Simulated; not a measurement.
NiTe2: course of a relaxation

Method: DFT PBE+D3(BJ), scalar-relativistic, plane waves, PAW. Run with 420 eV cutoff, 12×12×8 k-mesh, Gaussian smearing of 0.10 eV, no spin polarisation.

What was changed: relaxed at 12 GPa.

Other phases may be more stable at this pressure.

Input:

```yaml
crystal:
  lattice:
    - [3.6948190213, 0.0, 0.0]
    - [-1.8474095106, 3.1998071348, 0.0]
    - [0.0, 0.0, 4.8556985809]
  atoms:
    - { symbol: Ni, position: [0.0, 0.0, 0.0] }
    - { symbol: Te, position: [0.3333333333, 0.6666666667, 0.261673233] }
    - { symbol: Te, position: [0.6666666667, 0.3333333333, 0.738326767] }
basis:
  ecutwfc: 420
kpoints:
  mp_grid: { grid: [12, 12, 8] }
hamiltonian:
  xc: pbe
  dispersion: d3bj
scf:
  occupations: { method: gaussian, width: 0.1 }
output:
  forces: true
  stress: true
  eigenvalues: true
relax:
  adjacent_minimum: "off"
  f_tol: 0.008
  max_steps: 50
  cell: { stress_tol: 0.08, p_target: 12.0 }
```

F is the free energy. Steps run on the plane waves of an earlier cell, but the last one, and at times one on the way, on a freshly chosen basis, so a repeated geometry can differ a little in energy. The relaxation lowers the enthalpy F + PV at the target pressure, so F itself can rise.

At step 2 F + PV rises: a step can overshoot before the optimiser corrects it.

Steps:

| step | F − F(1) (eV) | largest force component (eV/Å) | V (Å³/atom) | P (GPa) |
| --- | --- | --- | --- | --- |
| 1 | 0.0000 | 0.527 | 19.136 | 14.48 |
| 2 | 0.2233 | 1.245 | 18.576 | 16.19 |
| 3 | -0.0664 | 0.007 | 19.341 | 11.79 |
| 4 | -0.0598 | 0.004 | 19.310 | 11.96 |
| 5 | -0.0586 | 0.001 | 19.305 | 12.00 |
| 6 | -0.0587 | 0.001 | 19.305 | 12.00 |

Relaxed structure:

```xyz
3
Lattice="3.7221 0.0000 0.0000 -1.8611 3.2234 0.0000 0.0000 0.0000 4.8270" Properties=species:S:1:pos:R:3 pbc="T T T"
Ni    0.0000    0.0000    0.0000
Te    0.0000    2.1490    1.2910
Te    1.8611    1.0745    3.5360
```

It takes space group P-3m1 (No. 164, trigonal). The conventional cell has a = 3.722 Å, b = 3.722 Å, c = 4.827 Å, α = 90.00°, β = 90.00°, γ = 120.00°. Around Ni (site symmetry -3m) lie 6 Te at 2.51 Å. Around Te (site symmetry 3m) lie 3 Ni at 2.51 Å.

The run converged. The run took of the order of 80 core-seconds.